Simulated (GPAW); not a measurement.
Runs of GPAW 26.7.0 on TiAg. Symmetry: P4/nmm, No. 129, tetragonal system. Conventional cell: a = 2.904 Å, b = 2.904 Å, c = 8.133 Å, α = 90.00°, β = 90.00°, γ = 90.00°. Around Ag (site symmetry 4mm) lie 8 Ag at 2.90 to 2.91 Å and 4 Ti at 2.93 Å. Around Ti (site symmetry 4mm) lie 8 Ti at 2.79 to 2.90 Å and 4 Ag at 2.93 Å. The cell comes from a database or a generator and needn't be the stable form of this composition.

```csv
task,level,cell,k mesh,optimizer,fmax,max steps,convergence,band path,mesh quality,gap on the mesh (eV),pressure (GPa),relaxed volume (Å³/atom),largest force (eV/Å)
relaxation of cell and atoms,PBEsol+D3,relaxed,6 × 6 × 3,BFGS,0.02 eV/Å,60,density=1e-05 forces=0.0001,-,coarse,none,-0.1,15.96,-
band structure,PBEsol,as given,6 × 6 × 3,-,-,-,-,"GXMGZRAZ,XR,MA",coarse,-,(b),-,0.11
single point,PBEsol,as given,9 × 9 × 4,-,-,-,-,-,not flagged,none,-3.9,-,0.11
relaxation of cell and atoms,PBEsol+D3(BJ),relaxed,6 × 6 × 3,BFGS,0.02 eV/Å,60,density=1e-05 forces=0.0001,-,coarse,none,0.0,(a),0.02
relaxation of cell and atoms,PBEsol,relaxed,6 × 6 × 3,BFGS,0.02 eV/Å,60,density=1e-05 forces=0.0001,-,coarse,none,0.0,16.61,-
relaxation of cell and atoms,PBEsol+D4,relaxed,6 × 6 × 3,BFGS,0.02 eV/Å,60,density=1e-05 forces=0.0001,-,coarse,none,0.0,16.34,0.01
relaxation of cell and atoms,PBEsol+D3(BJ)+ATM,relaxed,6 × 6 × 3,BFGS,0.02 eV/Å,60,density=1e-05 forces=0.0001,-,coarse,none,0.0,16.05,0.01
```

Alike in all rows: potentials or basis PAW data sets generated in the run's folder for this functional, pw; no spin polarisation; cutoff (eV) 600; smearing fermi-dirac 0.05 eV.

Question: Estimate the missing entries.

Answer: (a) 15.85; (b) -3.6.

Caveats: some runs use coarse meshes; the real-space grid changes only in steps as the cell moves (some runs); pairwise dispersion overbinds metals, which lowers pressure and volume (some runs).

A k mesh can miss the band edges, and the runs leave out spin-orbit coupling on Ag.

A gap of «none» marks a metal or a gap under the smearing width.

Not every run made on this cell is shown here.

Time and hardware: 7 timed runs behind this (inputs of 4 atoms) needed 1.9 to 12 min of wall time each (median 5.1 min), on one thread of Arm Neoverse V1 or Arm Neoverse V2. Of these: PBEsol single point, 1.9 min; PBEsol band structure, 3.1 min; PBEsol+D3(BJ) cell relaxation, 4.5 min; PBEsol cell relaxation, 5.1 min; PBEsol+D4 cell relaxation, 5.2 min; PBEsol+D3 cell relaxation, 12 min. Each time covers all that its run computed. The hosts were shared, so the times are rough.
